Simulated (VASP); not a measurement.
# FeNi (Tetrataenite) (P4/mmm) in VASP: notebook, part 2 of 2

VASP 6.6.1. The steps go on from the part before.

### 4 Phonons, PBEsol, collinear spin, ferromagnetic start

POSCAR

```
FeNi
1.0
    2.5330000000      0.0000000000      0.0000000000
    0.0000000000      2.5330000000      0.0000000000
    0.0000000000      0.0000000000      3.5820000000
Ni Fe
1 1
Direct
    0.5000000000      0.5000000000      0.5000000000
    0.0000000000      0.0000000000      0.0000000000
```

INCAR.step1

```
SYSTEM = FeNi
PREC = Accurate
ENCUT = 600
EDIFF = 1E-8
ISMEAR = -1
SIGMA = 0.05
LREAL = .False.
LASPH = .True.
NELM = 100
ALGO = Normal
ISIF = 3
LWAVE = .False.
LCHARG = .False.
ISPIN = 2
MAGMOM = 1 3
LORBIT = 11
LMAXMIX = 4
GGA = PS
IBRION = 2
NSW = 40
EDIFFG = -0.002
```

INCAR.step2

```
SYSTEM = FeNi
PREC = Accurate
ENCUT = 600
EDIFF = 1E-8
ISMEAR = -1
SIGMA = 0.05
LREAL = .False.
LASPH = .True.
NELM = 100
ALGO = Normal
ISIF = 2
LWAVE = .False.
LCHARG = .False.
ISPIN = 2
MAGMOM = 1 3
LORBIT = 11
LMAXMIX = 4
GGA = PS
IBRION = 8
NSW = 1
```

KPOINTS

```
regular mesh
0
Gamma
  7 7 6
  0 0 0
```

Potentials or basis: VASP PAW PBE potentials, release 64 (Ni, Fe).

Run with:

```sh
> cat potpaw_PBE.64/Ni/POTCAR potpaw_PBE.64/Fe/POTCAR > POTCAR
> cp INCAR.step1 INCAR
> mpirun -np 1 vasp_std > vasp.out
> cp CONTCAR POSCAR
> cp INCAR.step2 INCAR
> mpirun -np 1 vasp_std > vasp.out
```

OUTCAR:

```text
SYSTEM = FeNi
   PREC = Accurate
   ENCUT = 600
   EDIFF = 1E-8
   ISMEAR = -1
   LREAL = .False.
   LASPH = .True.
   NELM = 100
   ISIF = 2
   ISPIN = 2
   LORBIT = 11
   GGA = PS
   IBRION = 8
   NSW = 1

 ion  position               nearest neighbor table
   1  0.500  0.500  0.500-   2 2.48   2 2.48   2 2.48   2 2.48   2 2.48   2 2.48   2 2.48   2 2.48

   2  0.000  0.000  0.000-   1 2.48   1 2.48   1 2.48   1 2.48   1 2.48   1 2.48   1 2.48   1 2.48

  LATTYP: Found a simple tetragonal cell.
 ALAT       =     2.4575737222
 C/A-ratio  =     1.4420932498

  Lattice vectors:

 A1 = (   2.4575737222,   0.0000000000,   0.0000000000)
 A2 = (   0.0000000000,   2.4575737222,   0.0000000000)
 A3 = (   0.0000000000,   0.0000000000,   3.5440504756)

Analysis of symmetry for initial positions (statically):
=====================================================================
 Subroutine PRICEL returns:
 Original cell was already a primitive cell.

 Routine SETGRP: Setting up the symmetry group for a
 simple tetragonal supercell.
[... 1136 lines left out ...]
  z     0.00000     0.00000     0.00000     0.00000     0.00000     0.00000

 SECOND DERIVATIVES (NOT SYMMETRIZED)
 ------------------------------------
               1X          1Y          1Z          2X          2Y          2Z
  1X    -4.683866    0.000000    0.000000    4.683866    0.000000    0.000000
  1Y     0.000000   -4.683866    0.000000    0.000000    4.683866    0.000000
  1Z    -0.000000    0.000000   -9.199631    0.000000    0.000000    9.199631
  2X     4.698433    0.000000    0.000000   -4.698433    0.000000    0.000000
  2Y     0.000000    4.698433    0.000000    0.000000   -4.698433    0.000000
  2Z    -0.000000    0.000000    9.164506    0.000000   -0.000000   -9.164506

 Eigenvectors and eigenvalues of the dynamical matrix
 ----------------------------------------------------

   1 f  =    8.855270 THz    55.639302 2PiTHz  295.380010 cm-1    36.622437 meV
             X         Y         Z           dx          dy          dz
      1.228787  1.228787  1.772025     0.000000   -0.000000   -0.698960
      0.000000  0.000000  0.000000    -0.000000    0.000000    0.715161
[... 21 lines left out ...]
   6 f/i=    0.008466 THz     0.053196 2PiTHz    0.282411 cm-1     0.035015 meV
             X         Y         Z           dx          dy          dz
      1.228787  1.228787  1.772025     0.000000   -0.000000   -0.715161
      0.000000  0.000000  0.000000    -0.000000    0.000000   -0.698960

--------------------------------------------------------------------------------------------------------

 ELASTIC MODULI CONTR FROM IONIC RELAXATION (kBar)
 Direction    XX          YY          ZZ          XY          YZ          ZX
 --------------------------------------------------------------------------------
 XX           0.0000      0.0000      0.0000      0.0000      0.0000      0.0000
 YY           0.0000      0.0000      0.0000      0.0000      0.0000      0.0000
 ZZ           0.0000      0.0000      0.0000      0.0000      0.0000      0.0000
 XY           0.0000      0.0000      0.0000      0.0000      0.0000      0.0000
 YZ           0.0000      0.0000      0.0000      0.0000      0.0000      0.0000
 ZX           0.0000      0.0000      0.0000      0.0000      0.0000      0.0000
 --------------------------------------------------------------------------------

 total charge

# of ion       s       p       d       tot
------------------------------------------
    1        0.537   0.583   8.334   9.454
    2        0.496   0.547   6.241   7.285
--------------------------------------------------
tot          1.033   1.131  14.575  16.739

 magnetization (x)

# of ion       s       p       d       tot
------------------------------------------
    1       -0.029  -0.062   0.663   0.572
    2       -0.003  -0.022   2.467   2.442
--------------------------------------------------
tot         -0.032  -0.084   3.130   3.014
```

What came out:

```
Relaxed volume                                          : 10.70 Å³/atom
Relaxed cell                                            : a = 2.458 Å, b = 2.458 Å, c = 3.544 Å, α = 90.00°, β = 90.00°, γ = 90.00°
Space group after relaxing (to 0.05 Å)                  : P4/mmm (No. 123)
Net moment                                              : 3.03 μB per cell
Site moments                                            : Ni +0.57; Fe +2.44 μB
Valence electrons inside the program's atomic spheres   : Ni 9.45; Fe 7.29
Highest phonon frequency at Γ, LO-TO splitting left out : 295 cm⁻¹
```

The path:
```tsv
step	energy change (eV)	largest force (eV/Å)	pressure (GPa)	volume (Å³)
1	0.0000	0.0000	-12.53	22.98
2	-0.0062	0.0000	15.58	20.12
3	-0.0650	0.0000	-0.02	21.44
4	-0.0650	0.0000	0.27	21.41
5	-0.0664	0.0000	0.23	21.40
6	-0.0670	0.0000	0.22	21.38
7	-0.0670	0.0000	0.22	21.38
8	-0.0670	0.0000	-0.27	21.43
9	-0.0670	0.0000	0.01	21.40
```

Final structure:
```cif
data_structure
_symmetry_space_group_name_H-M 'P 1'
_symmetry_Int_Tables_number 1
_cell_length_a 2.4576
_cell_length_b 2.4576
_cell_length_c 3.5441
_cell_angle_alpha 90.000
_cell_angle_beta 90.000
_cell_angle_gamma 90.000
_cell_volume 21.40
loop_
_atom_site_label
_atom_site_type_symbol
_atom_site_fract_x
_atom_site_fract_y
_atom_site_fract_z
_atom_site_occupancy
Ni1 Ni 0.50000 0.50000 0.50000 1
Fe1 Fe 0.00000 0.00000 0.00000 1
```

Phonon frequencies in cm⁻¹ (negative: imaginary):
| q point | frequencies |
| --- | --- |
| (0.000, 0.000, 0.000) | 0 0 0 211 211 295 |

Caveat: the PAW data sets were made with another functional, which shifts forces and pressure a little.

### 5 Elastic constants, PBEsol, collinear spin, ferromagnetic start

POSCAR is that of step 4.

INCAR.step1

```
ALGO = Fast ; EDIFF = 1E-8
EDIFFG = -0.002 ; ENCUT = 600
GGA = PS ; IBRION = 2
ISIF = 3 ; ISMEAR = -1
ISPIN = 2 ; LASPH = True
LCHARG = False ; LMAXMIX = 4
LORBIT = 11 ; LREAL = False
LWAVE = False ; MAGMOM = 1 3
NELM = 120 ; NSW = 40
PREC = Accurate ; SIGMA = 0.05
```

INCAR.step2

```
ALGO = Fast ; EDIFF = 1E-8
ENCUT = 600 ; GGA = PS
IBRION = 6 ; ISIF = 3
ISMEAR = -1 ; ISPIN = 2
LASPH = True ; LCHARG = False
LMAXMIX = 4 ; LORBIT = 11
LREAL = False ; LWAVE = False
MAGMOM = 1 3 ; NELM = 120
NFREE = 2 ; NSW = 1
POTIM = 0.015 ; PREC = Accurate
SIGMA = 0.05
```

KPOINTS

```
k-points
0
Gamma
  7 7 6
```

Potentials or basis: VASP PAW PBE potentials, release 64 (Ni, Fe).

Run with:

```sh
> cat potpaw_PBE.64/Ni/POTCAR potpaw_PBE.64/Fe/POTCAR > POTCAR
> cp INCAR.step1 INCAR
> mpirun -np 1 vasp_std > vasp.out
> cp CONTCAR POSCAR
> cp INCAR.step2 INCAR
> mpirun -np 1 vasp_std > vasp.out
```

OUTCAR:

```text
EDIFF = 1E-8
   ENCUT = 600
   GGA = PS
   IBRION = 6
   ISIF = 3
   ISMEAR = -1
   ISPIN = 2
   LASPH = True
   LORBIT = 11
   LREAL = False
   NELM = 120
   NFREE = 2
   NSW = 1
   POTIM = 0.015
   PREC = Accurate

 ion  position               nearest neighbor table
   1  0.500  0.500  0.500-   2 2.48   2 2.48   2 2.48   2 2.48   2 2.48   2 2.48   2 2.48   2 2.48

   2  0.000  0.000  0.000-   1 2.48   1 2.48   1 2.48   1 2.48   1 2.48   1 2.48   1 2.48   1 2.48

  LATTYP: Found a simple tetragonal cell.
 ALAT       =     2.4575537242
 C/A-ratio  =     1.4421217442

  Lattice vectors:

 A1 = (   2.4575537242,   0.0000000000,   0.0000000000)
 A2 = (   0.0000000000,   2.4575537242,   0.0000000000)
 A3 = (   0.0000000000,   0.0000000000,   3.5440916633)

Analysis of symmetry for initial positions (statically):
=====================================================================
 Subroutine PRICEL returns:
 Original cell was already a primitive cell.

 Routine SETGRP: Setting up the symmetry group for a
 simple tetragonal supercell.

 Subroutine GETGRP returns: Found 16 space group operations
 (whereof 16 operations were pure point group operations)
 out of a pool of 16 trial point group operations.

The static configuration has the point symmetry D_4h.

Analysis of symmetry for dynamics (positions and initial velocities):
=====================================================================
 Subroutine PRICEL returns:
 Original cell was already a primitive cell.

 Routine SETGRP: Setting up the symmetry group for a
 simple tetragonal supercell.

 Subroutine GETGRP returns: Found 16 space group operations
 (whereof 16 operations were pure point group operations)
 out of a pool of 16 trial point group operations.

The dynamic configuration has the point symmetry D_4h.

Analysis of structural, dynamic, and magnetic symmetry:
=====================================================================
 Subroutine PRICEL returns:
 Original cell was already a primitive cell.

 Routine SETGRP: Setting up the symmetry group for a
 simple tetragonal supercell.

 Subroutine GETGRP returns: Found 16 space group operations
 (whereof 16 operations were pure point group operations)
 out of a pool of 16 trial point group operations.

The overall configuration has the point symmetry D_4h.

 Subroutine INISYM returns: Found 16 space group operations
 (whereof 16 operations are pure point group operations),
 and found     1 'primitive' translations

----------------------------------------------------------------------------------------

                                     Primitive cell

  volume of cell :      21.4048

  direct lattice vectors                    reciprocal lattice vectors
     2.457553724  0.000000000  0.000000000     0.406908704  0.000000000  0.000000000
     0.000000000  2.457553724  0.000000000     0.000000000  0.406908704  0.000000000
     0.000000000  0.000000000  3.544091663     0.000000000  0.000000000  0.282159745

[... 335 lines left out ...]

 k-point     1 :       0.0000    0.0000    0.0000
  band No.  band energies     occupation
      1      -1.1795      1.00000
      2       2.6751      1.00000
      3       3.4068      1.00000
      4       5.3485      1.00000
      5       5.4321      1.00000
      6       5.4321      1.00000
      7       6.4288      1.00000
      8       6.6876      1.00000
      9       7.4521      0.99996
     10       7.6829      0.99596
     11       7.6829      0.99596
     12      10.1460      0.00000
     13      17.4595      0.00000
     14      23.3156      0.00000
[... 403 lines left out ...]
      4       5.2653      1.00000
      5       5.4556      1.00000
      6       5.6450      1.00000
      7       6.0568      1.00000
      8       6.1316      1.00000
      9       7.1684      1.00000
     10       7.4228      0.99998
     11       7.6556      0.99766
     12       9.5847      0.00000
     13      14.3965      0.00000
     14      16.5370      0.00000
     15      26.7856      0.00000

 [... further k-points ...]

 spin component 2

 k-point     1 :       0.0000    0.0000    0.0000
  band No.  band energies     occupation
      1      -1.0458      1.00000
      2       3.6936      1.00000
      3       4.4360      1.00000
      4       6.5627      1.00000
      5       6.5627      1.00000
      6       6.8141      1.00000
      7       7.5590      0.99966
      8       8.1929      0.00908
      9       9.7172      0.00000
     10       9.7172      0.00000
     11      10.0735      0.00000
     12      10.3106      0.00000
     13      18.4302      0.00000
     14      23.5543      0.00000
[... 444 lines left out ...]
  FREE ENERGIE OF THE ION-ELECTRON SYSTEM (eV)
  ---------------------------------------------------
  free  energy   TOTEN  =       -15.1585031055 eV

  energy  without entropy=      -15.1487921978  energy(sigma->0) =      -15.15364765

 INTERNAL STRAIN TENSORS FROM STRAINED CELLS
 ============================================

 INTERNAL STRAIN TENSOR FOR ION    1 for displacements in x,y,z  (eV/Angst):
          X           Y           Z          XY          YZ          ZX
  --------------------------------------------------------------------------------
  x     0.00000     0.00000     0.00000     0.00000     0.00000    -0.00000
  y     0.00000     0.00000     0.00000     0.00000     0.00000     0.00000
  z     0.00000     0.00000     0.00000     0.00000     0.00000     0.00000

 INTERNAL STRAIN TENSORS FROM DISPLACED ATOMS
 ============================================

 INTERNAL STRAIN TENSOR FOR ION    1 for displacements in x,y,z  (eV/Angst):
          X           Y           Z          XY          YZ          ZX
  --------------------------------------------------------------------------------
  x     0.00000     0.00000     0.00000     0.00000     0.00000     0.00000
  y     0.00000     0.00000     0.00000     0.00000     0.00000     0.00000
  z     0.00000     0.00000     0.00000     0.00000     0.00000     0.00000

 INTERNAL STRAIN TENSOR FOR ION    2 for displacements in x,y,z  (eV/Angst):
          X           Y           Z          XY          YZ          ZX
  --------------------------------------------------------------------------------
  x     0.00000     0.00000     0.00000     0.00000     0.00000     0.00000
  y     0.00000     0.00000     0.00000     0.00000     0.00000     0.00000
  z     0.00000     0.00000     0.00000     0.00000     0.00000     0.00000

 Eigenvectors and eigenvalues of the dynamical matrix
 ----------------------------------------------------

   1 f  =    8.865208 THz    55.701745 2PiTHz  295.711511 cm-1    36.663538 meV
             X         Y         Z           dx          dy          dz
      1.228777  1.228777  1.772046    -0.000000   -0.000000    0.698792
      0.000000  0.000000  0.000000     0.000000    0.000000   -0.715325
[... 21 lines left out ...]
   6 f/i=    0.006396 THz     0.040187 2PiTHz    0.213344 cm-1     0.026451 meV
             X         Y         Z           dx          dy          dz
      1.228777  1.228777  1.772046    -0.000000    0.000000   -0.715325
      0.000000  0.000000  0.000000    -0.000000    0.000000   -0.698792

--------------------------------------------------------------------------------------------------------

 ELASTIC MODULI CONTR FROM IONIC RELAXATION (kBar)
 Direction    XX          YY          ZZ          XY          YZ          ZX
 --------------------------------------------------------------------------------
 XX           0.0000      0.0000      0.0000      0.0000      0.0000      0.0000
 YY           0.0000      0.0000      0.0000      0.0000      0.0000      0.0000
 ZZ           0.0000      0.0000      0.0000      0.0000      0.0000      0.0000
 XY           0.0000      0.0000      0.0000      0.0000      0.0000      0.0000
 YZ           0.0000      0.0000      0.0000      0.0000      0.0000      0.0000
 ZX           0.0000      0.0000      0.0000      0.0000      0.0000      0.0000
 --------------------------------------------------------------------------------

 TOTAL ELASTIC MODULI (kBar)
 Direction    XX          YY          ZZ          XY          YZ          ZX
 --------------------------------------------------------------------------------
 XX        4012.7438    375.3323   1626.9738      0.0000      0.0000      0.0000
 YY         375.3323   4012.7438   1626.9738      0.0000      0.0000      0.0000
 ZZ        1626.9738   1626.9738   3444.2191      0.0000     -0.0000      0.0000
 XY           0.0000      0.0000      0.0000    384.0786      0.0000      0.0000
 YZ           0.0000      0.0000     -0.0000      0.0000   1535.8894      0.0000
 ZX           0.0000      0.0000      0.0000      0.0000      0.0000   1535.8900
 --------------------------------------------------------------------------------

 total charge

# of ion       s       p       d       tot
------------------------------------------
    1        0.537   0.583   8.334   9.454
    2        0.496   0.548   6.241   7.285
--------------------------------------------------
tot          1.034   1.131  14.575  16.739

 magnetization (x)

# of ion       s       p       d       tot
------------------------------------------
    1       -0.029  -0.062   0.663   0.572
    2       -0.003  -0.022   2.467   2.442
--------------------------------------------------
tot         -0.032  -0.084   3.130   3.014
```

Hardware: 1 thread of Intel Xeon Platinum 8259CL at 2.50GHz (Skylake/Cascade Lake), shared host.

What came out:

```
Relaxed volume                                          : 10.70 Å³/atom
Relaxed cell                                            : a = 2.458 Å, b = 2.458 Å, c = 3.544 Å, α = 90.00°, β = 90.00°, γ = 90.00°
Space group after relaxing (to 0.05 Å)                  : P4/mmm (No. 123)
Net moment                                              : 3.03 μB per cell
Site moments                                            : Ni +0.57; Fe +2.44 μB
Valence electrons inside the program's atomic spheres   : Ni 9.45; Fe 7.29
Voigt bulk modulus                                      : 208 GPa
Highest phonon frequency at Γ, LO-TO splitting left out : 296 cm⁻¹
```

The path:
```tsv
step	energy change (eV)	largest force (eV/Å)	pressure (GPa)	volume (Å³)
1	0.0000	0.0000	-12.53	22.98
2	-0.0063	0.0000	15.58	20.12
3	-0.0650	0.0000	-0.02	21.44
4	-0.0650	0.0000	0.27	21.41
5	-0.0664	0.0000	0.23	21.40
6	-0.0670	0.0000	0.21	21.38
7	-0.0670	0.0000	0.22	21.38
8	-0.0670	0.0000	-0.28	21.44
9	-0.0670	0.0000	0.02	21.40
```

Final structure:
```
Ni Fe
1.0
     2.45755    0.00000    0.00000
     0.00000    2.45755    0.00000
     0.00000    0.00000    3.54409
Ni Fe
1 1
Cartesian
  1.2288 1.2288 1.7720
  0.0000 0.0000 0.0000
```

Phonon frequencies in cm⁻¹ (negative: imaginary):
```tsv
q point	frequencies
(0.000, 0.000, 0.000)	0 0 0 211 211 296
```

Elastic tensor in Voigt notation (GPa, in the Cartesian axes of the cell as first typed):
```
401  38 163   0   0   0
 38 401 163   0   0   0
163 163 344   0   0   0
  0   0   0 154   0   0
  0   0   0   0 154   0
  0   0   0   0   0  38
```

Clamped-ion elastic tensor (GPa):
```
401  38 163   0   0   0
 38 401 163   0   0   0
163 163 344   0   0   0
  0   0   0 154   0   0
  0   0   0   0 154   0
  0   0   0   0   0  38
```

Caveat: the PAW data sets were made with another functional, which shifts forces and pressure a little.

### 6 The runs side by side

```csv
task,level,ions in elastic constants,moment (μB)
phonons,PBE,-,3.13
elastic constants,PBE,relaxed,3.13
phonons,PBEsol,-,3.03
elastic constants,PBEsol,relaxed,3.03
```

Alike in all rows: potentials or basis VASP PAW PBE potentials, release 64 (Ni, Fe); spin collinear, ferromagnetic start; cell relaxed; k mesh 7 × 7 × 6; cutoff (eV) 600; smearing fermi-dirac 0.05 eV.

Caveats: the PAW data sets were made with another functional, which shifts forces and pressure a little (some runs).

Absolute energies hang on the potentials; compare differences alone.
